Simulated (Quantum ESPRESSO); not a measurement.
# LaSe (Pm-3m) in Quantum ESPRESSO: reference runs

Reference runs on LaSe: the cell as given and a disturbed copy.

All numbers are computed with Quantum ESPRESSO 7.5; they aren't measurements. Logs are shortened: lines on timing, memory, paths and dates and some standing lists are left out, and cuts for length are marked.

### 1 The structure

It takes space group Pm-3m (No. 221, cubic). Conventional cell: a = 3.714 Å, b = 3.714 Å, c = 3.714 Å, α = 90.00°, β = 90.00°, γ = 90.00°. Around La (site symmetry m-3m) lie 8 Se at 3.22 Å. Se (site symmetry m-3m) has 8 La at 3.22 Å as nearest neighbours.

The cell comes from a database or a generator and needn't be the stable form of this composition.

### 2 Single point, PBE

pw.in reads:

```
&CONTROL
  calculation = 'scf'
  prefix = 'pwscf'
  outdir = './tmp'
  pseudo_dir = './pseudo'
  tprnfor = .true.
  tstress = .true.
  disk_io = 'nowf'
/
&SYSTEM
  ibrav = 0
  nat = 2
  ntyp = 2
  ecutwfc = 55
  ecutrho = 440
  nbnd = 15
  occupations = 'smearing'
  smearing = 'fd'
  degauss = 0.00367493
/
&ELECTRONS
  conv_thr = 4d-10
  electron_maxstep = 120
  mixing_beta = 0.5
/
ATOMIC_SPECIES
La   138.9055 La.paw.z_11.atompaw.wentzcovitch.v1.2.upf
Se    78.9710 Se_pbe_v1.uspp.F.UPF
CELL_PARAMETERS angstrom
   3.7135780000    0.0000000000    0.0000000000
   0.0000000000    3.7135780000    0.0000000000
   0.0000000000    0.0000000000    3.7135780000
ATOMIC_POSITIONS crystal
La     0.0000000000    0.0000000000    0.0000000000
Se     0.5000000000    0.5000000000    0.5000000000
K_POINTS automatic
7 7 7 0 0 0
```

Potentials or basis: SSSP 1.3 efficiency PBE.

On the command line:

```sh
$ OMP_NUM_THREADS=1 pw.x -in pw.in > pw.out
```

pw.out:

```text
This program is part of the open-source Quantum ESPRESSO suite
     for quantum simulation of materials; please cite
         "P. Giannozzi et al., J. Phys.:Condens. Matter 21 395502 (2009);
         "P. Giannozzi et al., J. Phys.:Condens. Matter 29 465901 (2017);
         "P. Giannozzi et al., J. Chem. Phys. 152 154105 (2020);
     in publications or presentations arising from this work. More details at

     file La.paw.z_11.atompaw.wentzcovitch.v1.2.upf: wavefunction(s)  6S 0P 5D 0D 4F 0F renormalized
     Message from routine setup:
     using ibrav=0 with symmetry is DISCOURAGED, use correct ibrav instead

     G-vector sticks info
     --------------------
     sticks:   dense  smooth     PW     G-vecs:    dense   smooth      PW
     Sum        1733     869    253                53811    19093    3071

     Using Slab Decomposition

     bravais-lattice index     =            0
     lattice parameter (alat)  =       7.0176  a.u.
     unit-cell volume          =     345.6004 (a.u.)^3
     number of atoms/cell      =            2
     number of atomic types    =            2
     number of electrons       =        17.00
     number of Kohn-Sham states=           15
     kinetic-energy cutoff     =      55.0000  Ry
     charge density cutoff     =     440.0000  Ry
     scf convergence threshold =      4.0E-10
     mixing beta               =       0.5000
     number of iterations used =            8  plain     mixing
     Exchange-correlation= SLA  PW   PBE  PBE
                           (   1   4   3   4   0   0   0)

     celldm(1)=   7.017645  celldm(2)=   0.000000  celldm(3)=   0.000000
     celldm(4)=   0.000000  celldm(5)=   0.000000  celldm(6)=   0.000000

     crystal axes: (cart. coord. in units of alat)
               a(1) = (   1.000000   0.000000   0.000000 )
               a(2) = (   0.000000   1.000000   0.000000 )
               a(3) = (   0.000000   0.000000   1.000000 )

     reciprocal axes: (cart. coord. in units 2 pi/alat)
               b(1) = (  1.000000  0.000000  0.000000 )
               b(2) = (  0.000000  1.000000  0.000000 )
               b(3) = (  0.000000  0.000000  1.000000 )

     PseudoPot. # 1 for La read from file:
     La.paw.z_11.atompaw.wentzcovitch.v1.2.upf
     Pseudo is Projector augmented-wave + core cor, Zval = 11.0
     Generated using ATOMPAW code
     Shape of augmentation charge: BESSEL
     Using radial grid of 1101 points,  8 beta functions with:
                l(1) =   0
                l(2) =   0
                l(3) =   1
                l(4) =   1
                l(5) =   2
                l(6) =   2
                l(7) =   3
                l(8) =   3
     Q(r) pseudized with 0 coefficients

     PseudoPot. # 2 for Se read from file:
     Se_pbe_v1.uspp.F.UPF
     Pseudo is Ultrasoft + core correction, Zval =  6.0
     Generated by new atomic code, or converted to UPF format
     Using radial grid of  877 points,  6 beta functions with:
                l(1) =   0
                l(2) =   0
                l(3) =   1
                l(4) =   1
                l(5) =   2
                l(6) =   2
     Q(r) pseudized with  8 coefficients,  rinner =    1.300   1.300   1.300
                                                       1.300   1.300

     atomic species   valence    mass     pseudopotential
     La               11.00   138.90550     La( 1.00)
     Se                6.00    78.97100     Se( 1.00)

     48 Sym. Ops., with inversion, found

   Cartesian axes

     site n.     atom                  positions (alat units)
         1        La     tau(   1) = (   0.0000000   0.0000000   0.0000000  )
         2        Se     tau(   2) = (   0.5000000   0.5000000   0.5000000  )

     number of k points=    20  Fermi-Dirac smearing, width (Ry)=  0.0037
                       cart. coord. in units 2pi/alat
        k(    1) = (   0.0000000   0.0000000   0.0000000), wk =   0.0058309
        k(    2) = (   0.0000000   0.0000000   0.1428571), wk =   0.0349854
        k(    3) = (   0.0000000   0.0000000   0.2857143), wk =   0.0349854
        k(    4) = (   0.0000000   0.0000000   0.4285714), wk =   0.0349854
        k(    5) = (   0.0000000   0.1428571   0.1428571), wk =   0.0699708
        k(    6) = (   0.0000000   0.1428571   0.2857143), wk =   0.1399417
[... 12 lines left out ...]
        k(   19) = (   0.2857143   0.4285714   0.4285714), wk =   0.1399417
        k(   20) = (   0.4285714   0.4285714   0.4285714), wk =   0.0466472

     Dense  grid:    53811 G-vectors     FFT dimensions: (  48,  48,  48)

     Smooth grid:    19093 G-vectors     FFT dimensions: (  36,  36,  36)

     Initial potential from superposition of free atoms

     starting charge      16.9914, renormalised to      17.0000

     negative rho (up, down):  3.430E-05 0.000E+00
     Starting wfcs are   36 randomized atomic wfcs

     Self-consistent Calculation

     iteration #  1     ecut=    55.00 Ry     beta= 0.50
     Davidson diagonalization with overlap
     ethr =  1.00E-02,  avg # of iterations =  1.4

     Threshold (ethr) on eigenvalues was too large:
     Diagonalizing with lowered threshold

     Davidson diagonalization with overlap
     ethr =  5.06E-05,  avg # of iterations =  6.7

     negative rho (up, down):  8.234E-05 0.000E+00

     total energy              =    -502.08716661 Ry
     estimated scf accuracy    <       0.00710231 Ry

     iteration #  2     ecut=    55.00 Ry     beta= 0.50
     Davidson diagonalization with overlap
     ethr =  4.18E-05,  avg # of iterations =  2.0

     negative rho (up, down):  9.903E-05 0.000E+00

     total energy              =    -502.08864053 Ry
     estimated scf accuracy    <       0.00089753 Ry

     iteration #  3     ecut=    55.00 Ry     beta= 0.50
     Davidson diagonalization with overlap
     ethr =  5.28E-06,  avg # of iterations =  6.0

     negative rho (up, down):  1.169E-04 0.000E+00

     total energy              =    -502.08891765 Ry
     estimated scf accuracy    <       0.00019654 Ry

     iteration #  4     ecut=    55.00 Ry     beta= 0.50
     Davidson diagonalization with overlap
     ethr =  1.16E-06,  avg # of iterations =  6.9

     negative rho (up, down):  1.339E-04 0.000E+00

     total energy              =    -502.08894548 Ry
     estimated scf accuracy    <       0.00007240 Ry

     iteration #  5     ecut=    55.00 Ry     beta= 0.50
     Davidson diagonalization with overlap
     ethr =  4.26E-07,  avg # of iterations =  5.7

     negative rho (up, down):  1.317E-04 0.000E+00

     total energy              =    -502.08899916 Ry
     estimated scf accuracy    <       0.00015847 Ry

     iteration #  6     ecut=    55.00 Ry     beta= 0.50
     Davidson diagonalization with overlap
     ethr =  4.26E-07,  avg # of iterations =  1.8
[... 132 lines left out ...]
     iteration # 21     ecut=    55.00 Ry     beta= 0.50
     Davidson diagonalization with overlap
     ethr =  2.99E-10,  avg # of iterations =  1.0

     negative rho (up, down):  1.336E-04 0.000E+00

     total energy              =    -502.08899372 Ry
     estimated scf accuracy    <       0.00000004 Ry

     iteration # 22     ecut=    55.00 Ry     beta= 0.50
     Davidson diagonalization with overlap
     ethr =  2.49E-10,  avg # of iterations =  1.2

     negative rho (up, down):  1.337E-04 0.000E+00

     total energy              =    -502.08899372 Ry
     estimated scf accuracy    <       0.00000003 Ry

     iteration # 23     ecut=    55.00 Ry     beta= 0.50
     Davidson diagonalization with overlap
     ethr =  1.60E-10,  avg # of iterations =  1.5

     negative rho (up, down):  1.338E-04 0.000E+00

     total energy              =    -502.08899372 Ry
     estimated scf accuracy    <       0.00000002 Ry

     iteration # 24     ecut=    55.00 Ry     beta= 0.50
     Davidson diagonalization with overlap
     ethr =  1.06E-10,  avg # of iterations =  4.0

     negative rho (up, down):  1.338E-04 0.000E+00

     End of self-consistent calculation

          k = 0.0000 0.0000 0.0000 (  2373 PWs)   bands (ev):

   -21.0214  -4.3903  -4.3903  -4.3903  -1.7986  10.1401  10.1401  10.1401
    10.7667  10.7667  13.7631  13.7631  13.7631  14.0061  14.2386

          k = 0.0000 0.0000 0.1429 (  2409 PWs)   bands (ev):

   -21.0063  -4.6793  -4.3695  -4.3695  -1.5261   8.9937   9.9912   9.9912
    10.9028  11.6416  13.7020  13.7591  13.7591  13.9761  14.2628

          k = 0.0000 0.0000 0.2857 (  2392 PWs)   bands (ev):

   -20.9720  -5.2045  -4.3221  -4.3221  -1.0025   7.5413   9.6587   9.6587
    11.2698  12.9753  13.5080  13.7600  13.7600  13.9161  14.1701

          k = 0.0000 0.0000 0.4286 (  2392 PWs)   bands (ev):

   -20.9441  -5.5563  -4.2835  -4.2835  -0.6087   6.6263   9.3974   9.3974
    11.6829  13.2346  13.5923  13.7697  13.7698  13.8736  14.1562

          k = 0.0000 0.1429 0.1429 (  2387 PWs)   bands (ev):

   -20.9914  -4.7254  -4.5453  -4.3496  -1.3306   8.7428   9.3512   9.9104
    11.3791  12.0654  13.6233  13.7539  13.7760  13.9486  14.1662

          k = 0.0000 0.1429 0.2857 (  2370 PWs)   bands (ev):

   -20.9575  -5.1527  -4.5265  -4.3043  -0.9582   7.6520   9.2007   9.7063
    11.7402  13.0850  13.4972  13.7480  13.7536  13.9021  14.0923

          k = 0.0000 0.1429 0.4286 (  2371 PWs)   bands (ev):

   -20.9300  -5.4832  -4.4669  -4.2673  -0.6919   6.9123   9.0864   9.5253
    11.9748  13.4378  13.5978  13.6805  13.7700  13.8679  14.1114

          k = 0.0000 0.2857 0.2857 (  2378 PWs)   bands (ev):

   -20.9247  -5.0940  -4.8733  -4.2637  -0.9072   7.7050   8.7274   9.7999
    12.2677  13.3139  13.3635  13.7437  13.8719  13.8760  13.9574

          k = 0.0000 0.2857 0.4286 (  2366 PWs)   bands (ev):

   -20.8980  -5.3057  -4.8493  -4.2307  -0.9057   7.5704   8.6264   9.8549
    12.2038  13.4661  13.6351  13.7681  13.7740  13.8510  14.0236
[... 26 lines left out ...]
          k = 0.1429 0.2857 0.4286 (  2379 PWs)   bands (ev):

   -20.8844  -5.2535  -4.8221  -4.3978  -0.8915   7.5999   8.1863   9.5344
    12.5657  13.3856  13.6254  13.7715  13.9186  13.9409  14.0659

          k = 0.1429 0.4286 0.4286 (  2373 PWs)   bands (ev):

   -20.8587  -5.1223  -5.0865  -4.3608  -1.0328   7.8634   8.0378   9.3190
    12.2633  13.6580  13.6908  13.8348  13.9873  14.0318  14.0668

          k = 0.2857 0.2857 0.2857 (  2377 PWs)   bands (ev):

   -20.8791  -4.9625  -4.7792  -4.7792  -0.8692   7.9223   7.9223   8.6375
    13.3375  13.3608  13.3608  13.9508  13.9508  13.9621  14.0711

          k = 0.2857 0.2857 0.4286 (  2373 PWs)   bands (ev):

   -20.8535  -5.1312  -4.7843  -4.7253  -0.8682   7.5206   7.5340   8.7169
    13.2457  13.4331  13.6825  13.9689  14.0149  14.0394  14.0821

          k = 0.2857 0.4286 0.4286 (  2385 PWs)   bands (ev):

   -20.8284  -5.0359  -5.0121  -4.7000  -0.8596   7.2552   7.3445   8.0150
    13.4012  13.7233  13.7364  14.0215  14.0347  14.0484  14.0920

          k = 0.4286 0.4286 0.4286 (  2368 PWs)   bands (ev):

   -20.8038  -4.9683  -4.9507  -4.9507  -0.7079   6.8750   6.8750   7.1485
    13.7683  13.7697  13.7697  14.0338  14.0659  14.0780  14.0780

     the Fermi energy is    12.2140 ev

!    total energy              =    -502.08899372 Ry
     estimated scf accuracy    <          3.3E-10 Ry
     smearing contrib. (-TS)   =      -0.00143189 Ry
     internal energy E=F+TS    =    -502.08756183 Ry

     The total energy is F=E-TS. E is the sum of the following terms:
     one-electron contribution =       5.74347144 Ry
     hartree contribution      =       7.34962732 Ry
     xc contribution           =     -43.02010651 Ry
     ewald contribution        =     -78.56071714 Ry
     one-center paw contrib.   =    -393.59983693 Ry

     convergence has been achieved in  24 iterations

     negative rho (up, down):  1.338E-04 0.000E+00

     Forces acting on atoms (cartesian axes, Ry/au):

     atom    1 type  1   force =     0.00000000    0.00000000    0.00000000
     atom    2 type  2   force =     0.00000000    0.00000000    0.00000000

     Total force =     0.000000     Total SCF correction =     0.000000

     Computing stress (Cartesian axis) and pressure

     negative rho (up, down):  1.338E-04 0.000E+00
          total   stress  (Ry/bohr**3)                   (kbar)     P=        1.08
   0.00000733   0.00000000   0.00000000            1.08        0.00        0.00
   0.00000000   0.00000733   0.00000000            0.00        1.08        0.00
   0.00000000   0.00000000   0.00000733            0.00        0.00        1.08

=------------------------------------------------------------------------------=
   JOB DONE.
=------------------------------------------------------------------------------=
```

It took 98 s on 1 thread of Arm Neoverse V1, shared host; peak memory 0.55 GiB.

Results:

| Item | Value |
| --- | --- |
| Free energy | -6831.2688 eV |
| Pressure | 0.1 GPa |
| Band gap on the k mesh | none (metal or under the smearing width) |

(Part 1 of 2 ends here.)
